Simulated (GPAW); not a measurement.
# InP (P6_3mc) in GPAW: further runs

The runs below take InP through single point, band structure, with TB-mBJ, r2SCAN.

Everything below comes from runs of GPAW 26.7.0. Logs are shortened: lines on timing, memory, paths and dates and some standing lists are left out, and cuts for length are marked. The log counts tension as positive stress, the text compression.

### Step 1. The structure

Symmetry: P6_3mc, No. 186, hexagonal system. Conventional cell: a = 4.168 Å, b = 4.168 Å, c = 6.840 Å, α = 90.00°, β = 90.00°, γ = 120.00°. In (site symmetry 3m) has 4 P at 2.55 to 2.56 Å as nearest neighbours. Around P (site symmetry 3m) lie 4 In at 2.55 to 2.56 Å.

Measurements of this composition are mostly on another form, of space group No. 216.

### Step 2. Single point, TB-mBJ

Contents of run.py:

```python
from ase import Atoms
from ase.dft.bandgap import bandgap
from ase.io import write
from gpaw import GPAW, PW

atoms = Atoms(['In', 'In', 'P', 'P'],
              cell=[[4.1681106533, 0.0, 0.0],
                    [-2.0840553266, 3.6096897115, 0.0],
                    [0.0, 0.0, 6.83999007]],
              scaled_positions=[[0.3333333333, 0.6666666667, 0.00019625],
                                [0.6666666667, 0.3333333333, 0.50019625],
                                [0.3333333333, 0.6666666667, 0.37480475],
                                [0.6666666667, 0.3333333333, 0.87480475]],
              pbc=True)

calc = GPAW(mode=PW(600),
            xc='TB09',
            kpts={'size': (6, 6, 4), 'gamma': True},
            occupations={'name': 'fermi-dirac', 'width': 0.05},
            nbands=31,
            convergence={'density': 1e-05, 'energy': 1e-05},
            eigensolver='cg',
            maxiter=150,
            txt='gpaw.txt')
atoms.calc = calc
energy = atoms.get_potential_energy()
calc.write('gs.gpw')
write('result.traj', atoms)
print('Fermi level:', round(calc.get_fermi_level(), 4), 'eV')
print(f'Gap: {bandgap(calc)[0]:.4f} eV, direct: {bandgap(calc, direct=True)[0]:.4f} eV')
```

Potentials or basis: GPAW PAW data sets for LDA (gpaw-data 1.2.1), pw.

Run with:

```console
$ OMP_NUM_THREADS=1 python run.py
```

gpaw.txt:

```text
___ ___ ___ _ _ _
 |   |   |_  | | | |
 | | | | | . | | | |
 |__ |  _|___|_____|  26.7.0
 |___|_|

Input parameters:
  convergence: {density: 1e-05,
                energy: 1e-05}
  eigensolver: cg
  kpts: {gamma: True,
         size: (6, 6, 4)}
  maxiter: 150
  mode: {ecut: 600.0,
         name: pw}
  nbands: 31
  occupations: {name: fermi-dirac,
                width: 0.05}
  xc: TB09

System changes: positions, numbers, cell, pbc, initial_charges, initial_magmoms

Initialize ...

species:
  In:
    name:    Indium
    Z:       49.0
    valence: 13
    core:    36
    charge:  0.0  # [|e|]
    compensation charges:
      type: gauss
      rc: 0.36  # [Å]
      lmax: 2
    cutoffs:
      filter: 2.09  # [Å]
      core: 2.48  # [Å]
    projectors
    | kind |    occ | energy [eV] | rcut [Å] |
    |------|--------|-------------|----------|
    |   5s |  2.000 |      -8.474 |    1.185 |
    |   5p |  1.000 |      -2.700 |    1.244 |
    |   4d | 10.000 |     -18.723 |    1.148 |
    |    s |        |      18.738 |    1.185 |
    |    p |        |      24.512 |    1.244 |
    |    d |        |       8.489 |    1.148 |

    Using partial waves for In as LCAO basis

  P:
    name:    Phosphorus
    Z:       15.0
    valence: 5
    core:    10
    charge:  0.0  # [|e|]
    compensation charges:
      type: gauss
      rc: 0.30  # [Å]
      lmax: 2
    cutoffs:
      filter: 1.69  # [Å]
      core: 1.81  # [Å]
    projectors
    | kind |    occ | energy [eV] | rcut [Å] |
    |------|--------|-------------|----------|
    |   3s |  2.000 |     -14.015 |    0.953 |
    |   3p |  3.000 |      -5.596 |    0.953 |
    |    s |        |      13.197 |    0.953 |
    |    p |        |      21.615 |    0.953 |
    |    d |        |       0.000 |    0.953 |

    Using partial waves for P as LCAO basis

Reference energy: -338213.792458  # eV

Spin-paired calculation

Convergence criteria:
 Maximum [total energy] change in last 3 cyles: 1e-05 eV / valence electron
 Maximum integral of absolute [dens]ity change: 1e-05 electrons / valence electron
 Maximum integral of absolute [eigenst]ate change: 4e-08 eV^2 / valence electron
 Maximum number of scf [iter]ations: 150
 (Square brackets indicate name in SCF output, whereas a 'c' in
 the SCF output indicates the quantity has converged.)

Symmetries present (total): 6

  ( 1  1  0)  ( 1  0  0)  ( 0  1  0)  ( 0 -1  0)  (-1  0  0)  (-1 -1  0)
  ( 0 -1  0)  ( 0  1  0)  (-1 -1  0)  (-1  0  0)  ( 1  1  0)  ( 1  0  0)
  ( 0  0  1)  ( 0  0  1)  ( 0  0  1)  ( 0  0  1)  ( 0  0  1)  ( 0  0  1)

144 k-points: 6 x 6 x 4 Monkhorst-Pack grid + [1/12,1/12,1/8]
24 k-points in the irreducible part of the Brillouin zone
       k-points in crystal coordinates                weights
   0:     0.00000000    0.00000000    0.00000000          1/144
   1:     0.00000000    0.00000000    0.25000000          2/144
   2:     0.00000000    0.00000000    0.50000000          1/144
   3:     0.16666667    0.00000000   -0.25000000          6/144
   4:     0.16666667    0.00000000    0.00000000          6/144
   5:     0.16666667    0.00000000    0.25000000          6/144
   6:     0.16666667    0.00000000    0.50000000          6/144
   7:     0.33333333   -0.16666667    0.00000000          6/144
   8:     0.33333333   -0.16666667    0.25000000         12/144
   9:     0.33333333   -0.16666667    0.50000000          6/144
          ...
  23:     0.50000000    0.50000000    0.50000000          3/144

Wave functions: Plane wave expansion
  Cutoff energy: 600.000 eV
  Number of coefficients (min, max): 3405, 3453
  Pulay-stress correction: 0.000000 eV/Ang^3 (de/decut=0.000000)
  Using FFTW library
  ScaLapack parameters: grid=1x1, blocksize=None
  Wavefunction extrapolation:
    Improved wavefunction reuse through dual PAW basis

Occupation numbers: Fermi-Dirac:
  width: 0.0500  # eV

Eigensolver
   CG(niter=4, rtol=3.0e-01)

Densities:
  Coarse grid: 24*24*40 grid
  Fine grid: 48*48*80 grid
  Total Charge: 0.000000

Density mixing:
  Method: separate
  Backend: msr1
  Linear mixing parameter: 0.05
  old densities: 10
  Width of damping distribution: 1.1
  Damping of long wavelength oscillations: 20

Hamiltonian:
  XC and Coulomb potentials evaluated on a 48*48*80 grid
  Using the TB09 Exchange-Correlation functional
  External potential:
    NoExternalPotential

XC parameters: TB09 with 2 nearest neighbor stencil

Number of atoms: 4
Number of atomic orbitals: 26
Number of bands in calculation: 31
Number of valence electrons: 36
Bands to converge: occupied

... initialized

Initializing position-dependent things.

Density initialized from atomic densities
Creating initial wave functions:
  26 bands from LCAO basis set
  5 bands from random numbers

            P

            In
        P

        In

Atomic positions and initial magnetic moments

Positions:
   0 In    -0.000000    2.406460    0.001342    ( 0.0000,  0.0000,  0.0000)
   1 In     2.084055    1.203230    3.421337    ( 0.0000,  0.0000,  0.0000)
   2 P     -0.000000    2.406460    2.563661    ( 0.0000,  0.0000,  0.0000)
   3 P      2.084055    1.203230    5.983656    ( 0.0000,  0.0000,  0.0000)

Unit cell:
           periodic     x           y           z      points  spacing
  1. axis:    yes    4.168111    0.000000    0.000000    24     0.1504
  2. axis:    yes   -2.084055    3.609690    0.000000    24     0.1504
  3. axis:    yes    0.000000    0.000000    6.839990    40     0.1710

  Lengths:   4.168111   4.168111   6.839990
  Angles:   90.000000  90.000000 120.000000

Effective grid spacing dv^(1/3) = 0.1647

iter:   1  9574.898992
iter:   2  9575.471112   +1.79  -0.96
iter:   3  9578.951711   +0.80  -0.85
iter:   4  9577.555683   -0.00  -1.21
iter:   5  9579.612435   -0.56  -1.07
iter:   6  9581.043373   -1.08  -1.19
iter:   7  9583.403391   -1.53  -1.23
iter:   8  9586.485438   -1.50  -1.36
iter:   9  9590.864198   -1.41  -1.53
iter:  10  9593.221841   -1.63  -1.83
iter:  11  9592.382339   -1.91  -1.98
iter:  12  9591.769023   -2.93  -2.57
iter:  13  9591.879351   -3.43  -2.81
iter:  14  9591.495120   -3.24  -2.82
iter:  15  9591.663206   -3.37  -3.07
iter:  16  9591.635265   -4.29  -3.09
iter:  17  9591.583335   -4.24  -3.57
iter:  18  9591.599533   -4.94  -3.55
iter:  19  9591.568982   -5.17  -3.46
iter:  20  9591.562912   -5.88  -3.73
iter:  21  9591.563068   -6.64  -3.70
iter:  22  9591.553233   -6.57  -3.78
iter:  23  9591.549808   -6.56  -3.91
iter:  24  9591.538418   -6.53  -3.95
iter:  25  9591.530876   -6.49  -4.30
iter:  26  9591.522566   -6.91  -4.59
iter:  27  9591.525660   -6.74  -4.80
iter:  28  9591.525317   -7.14  -4.80
iter:  29  9591.527601   -7.85c -5.38c
iter:  30  9591.526399   -7.58c -5.30c
iter:  31  9591.526946   -7.93c -5.21c
iter:  32  9591.526772   -8.54c -5.14c
iter:  33  9591.526378   -9.08c -4.96
iter:  34  9591.526504   -9.34c -5.00
iter:  35  9591.525899   -9.09c -4.97
iter:  36  9591.525754   -8.92c -5.14c
iter:  37  9591.525037   -8.76c -5.12c
iter:  38  9591.525010   -8.86c -5.52c
iter:  39  9591.524918c  -9.05c -5.36c

Converged after 39 iterations.

Dipole moment: (0.000003, -0.000001, 2.775256) |e|*Ang

Energy contributions relative to reference atoms: (reference = -338213.792458)

Kinetic:        +94.443167
Potential:      -84.490089
External:        +0.000000
XC:            +9582.011910
Entropy (-ST):   -0.000000
Local:           -0.440071
SIC:             +0.000000
--------------------------
Free energy:   +9591.524918
Extrapolated:  +9591.524918

Showing only first 2 kpts
 Kpt  Band  Eigenvalues  Occupancy
  0    16      4.66914    2.00000
  0    17      4.66914    2.00000
  0    18      6.26393    0.00000
  0    19      6.60975    0.00000

  1    16      4.50702    2.00000
  1    17      4.50702    2.00000
  1    18      6.77065    0.00000
  1    19      7.15955    0.00000

Fermi level: 5.48910

Gap: 1.595 eV
Transition (v -> c):
  (s=0, k=0, n=17, [0.00, 0.00, 0.00]) -> (s=0, k=0, n=18, [0.00, 0.00, 0.00])
No difference between direct/indirect transitions
Writing to gs.gpw (mode='')
```

stdout:

```text
Fermi level: 5.4891 eV
Gap: 1.5948 eV, direct: 1.5948 eV
```

Run time: 2.7 min. Hardware: 1 thread of Arm Neoverse V2, shared host; peak memory 0.35 GiB.

What came out:

| Item | Value |
| --- | --- |
| Band gap on the k mesh | 1.59 eV, direct |

Caveat: a model potential gives levels but no total energy; the PAW data sets were made with another functional, which shifts forces and pressure a little; spin-orbit coupling is left out, which moves the levels of the heavy elements.

### Step 3. Band structure, r2SCAN

run.py, as its differences from that of step 2:

```diff
@@ -3,2 +3,3 @@
 from ase.io import write
+from ase.units import GPa
 from gpaw import GPAW, PW
@@ -16,4 +17,4 @@
 calc = GPAW(mode=PW(600),
-            xc='TB09',
-            kpts={'size': (6, 6, 4), 'gamma': True},
+            xc='MGGA_X_R2SCAN+MGGA_C_R2SCAN',
+            kpts={'size': (6, 6, 3), 'gamma': True},
             occupations={'name': 'fermi-dirac', 'width': 0.05},
@@ -21,3 +22,2 @@
             convergence={'density': 1e-05, 'energy': 1e-05},
-            eigensolver='cg',
             maxiter=150,
@@ -26,5 +26,18 @@
 energy = atoms.get_potential_energy()
+forces = atoms.get_forces()
+stress = atoms.get_stress()
 calc.write('gs.gpw')
 write('result.traj', atoms)
+print(f'Energy: {energy:.6f} eV')
+print('Forces (eV/A):')
+print(forces.round(4))
+print('Stress (GPa):', (stress / GPa).round(3))
 print('Fermi level:', round(calc.get_fermi_level(), 4), 'eV')
 print(f'Gap: {bandgap(calc)[0]:.4f} eV, direct: {bandgap(calc, direct=True)[0]:.4f} eV')
+
+path = atoms.cell.bandpath('GMKGALHA,LM,KH', npoints=100, eps=1e-4)
+bs_calc = calc.fixed_density(kpts=path, symmetry='off', nbands=51,
+                             convergence={'bands': 'CBM+6.0', 'eigenstates': 1e-6}, txt='bands.txt')
+bs = bs_calc.band_structure()
+bs.write('bs.json')
+print(f'Gap on the path: {bandgap(bs_calc)[0]:.4f} eV')
```

Potentials or basis: GPAW PAW data sets (gpaw-data 1.2.1), pw.

Run with:

```console
$ OMP_NUM_THREADS=1 python run.py
```

Run time: 9.4 min. Hardware: 1 thread of Arm Neoverse V2, shared host; peak memory 0.71 GiB.

It converged, with:

- Free energy: -53.1701 eV
- Pressure: -0.1 GPa
- Largest force: 0.004 eV/Å
- Band gap on the k mesh: 1.08 eV, direct
- Band gap along the path: 1.08 eV, direct

Forces in eV/Å, atoms in the order of the input:
```
In   0.000  0.000  0.004
In   0.000  0.000  0.004
P    0.000  0.000 -0.004
P    0.000  0.000 -0.004
```

Levels at the corners of the path, in eV from the valence-band top:
```
point  band 16  band 17  band 18  band 19  band 20  band 21
    Γ    -0.11     0.00     0.00     1.08     1.54     4.26
    M    -2.38    -1.97    -1.03     2.11     2.87     3.92
    K    -2.59    -2.59    -2.35     2.82     4.62     4.62
    Γ    -0.11     0.00     0.00     1.08     1.54     4.26
    A    -0.58    -0.58    -0.58     2.13     2.13     4.87
    L    -1.84    -1.79    -1.79     2.04     2.04     3.61
    H    -3.29    -1.49    -1.49     2.86     2.86     4.95
    A    -0.58    -0.58    -0.58     2.13     2.13     4.87
    L    -1.84    -1.79    -1.79     2.04     2.04     3.61
    M    -2.38    -1.97    -1.03     2.11     2.87     3.92
    K    -2.59    -2.59    -2.35     2.82     4.62     4.62
    H    -3.29    -1.49    -1.49     2.86     2.86     4.95
```

Caveat: the PAW data sets were made with another functional, which shifts forces and pressure a little; spin-orbit coupling is left out, which moves the levels of the heavy elements. r2SCAN opens gaps a little over a GGA but as a rule still falls short of measured ones.
